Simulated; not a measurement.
**BH₃O₃: do the settings matter for the field gradients?**

Cell: a Materials Project structure (computed, not necessarily an observed phase), atoms as given.

```cif
data_BH3O3
_symmetry_space_group_name_H-M 'P3_2'
_symmetry_Int_Tables_number 145
_cell_length_a 6.8933
_cell_length_b 6.8933
_cell_length_c 8.9675
_cell_angle_alpha 90.000
_cell_angle_beta 90.000
_cell_angle_gamma 120.000
loop_
_atom_site_label
_atom_site_type_symbol
_atom_site_symmetry_multiplicity
_atom_site_Wyckoff_symbol
_atom_site_fract_x
_atom_site_fract_y
_atom_site_fract_z
B1 B 3 a 0.1878 0.6444 0.2946
B4 B 3 a 0.5191 0.3106 0.3092
H7 H 3 a 0.0594 0.7897 0.6407
H8 H 3 a 0.1463 0.9121 0.3017
H9 H 3 a 0.3149 0.8125 0.9693
H15 H 3 a 0.4816 0.4389 0.6384
H17 H 3 a 0.3806 0.1683 0.9655
H18 H 3 a 0.6648 0.5852 0.9631
O25 O 3 a 0.0612 0.7459 0.2935
O26 O 3 a 0.3296 0.9135 0.6260
O28 O 3 a 0.2292 0.6456 0.9668
O32 O 3 a 0.2911 0.1841 0.3140
O35 O 3 a 0.6216 0.5391 0.3054
O36 O 3 a 0.5629 0.3536 0.6394
```

One atom of each set is listed.

Reference run. The numbers come from a DFT calculation (PBE, plane waves and PAW, scalar-relativistic, 420 eV cutoff, Γ-centred 4×4×3 k-points, Fermi–Dirac smearing 0.02 eV).

Problem. The input is changed as follows: `hamiltonian.xc`: pbe → rpbe; `basis.xc_grid`: not typed → 3. What happens to V_zz (10²¹ V/m²) and η?

Solution. 

| site | V_zz reference | η reference | V_zz changed | η changed |
| --- | --- | --- | --- | --- |
| B1 | 2.31 | 0.02 | 2.30 | 0.02 |
| B4 | 2.31 | 0.02 | 2.30 | 0.02 |
| H8 | 2.93 | 0.12 | 2.91 | 0.13 |
| H9 | 2.86 | 0.12 | 2.85 | 0.12 |
| H15 | 2.91 | 0.12 | 2.90 | 0.12 |
| H18 | 2.99 | 0.12 | 2.98 | 0.12 |
| O25 | 9.60 | 0.60 | 9.84 | 0.61 |
| O26 | 9.71 | 0.62 | 9.96 | 0.63 |
| O28 | 9.55 | 0.60 | 9.81 | 0.62 |
| O32 | 9.55 | 0.61 | 9.78 | 0.62 |
| O35 | 9.69 | 0.62 | 9.95 | 0.63 |
| O36 | 9.57 | 0.59 | 9.83 | 0.61 |

The largest change of V_zz is on O36, from 9.57 to 9.83. In per cent, |V_zz| changes by 0 on B, -1 on H, +2 to +3 on O (all sites that start above 0.5). The table leaves out 2 of the 14 sites, with |V_zz| up to 2.94; their tensors move by 0.02 at most along any direction. The statements above cover all sites. SCF iterations: 7 and 8.

On the reference run: At this cell the principal stresses reach 5 GPa in size with PBE, which can matter for small gradients. The largest force is 0.4 eV/Å, so the atoms aren't at the calculated equilibrium and relaxing them would move these values.

Of two timed runs behind this (inputs of 42 atoms), the shorter needed 28 s of wall time and the longer 33 s, on one thread of Intel Xeon 6975P-C (Granite Rapids). Launch command: `dft run input.yaml --threads 1 --pin off --max-ram 2560MiB --backend cpu --events-out ev --progress --plain --runs-dir out`. The hosts were shared with other jobs. The program was a development build.
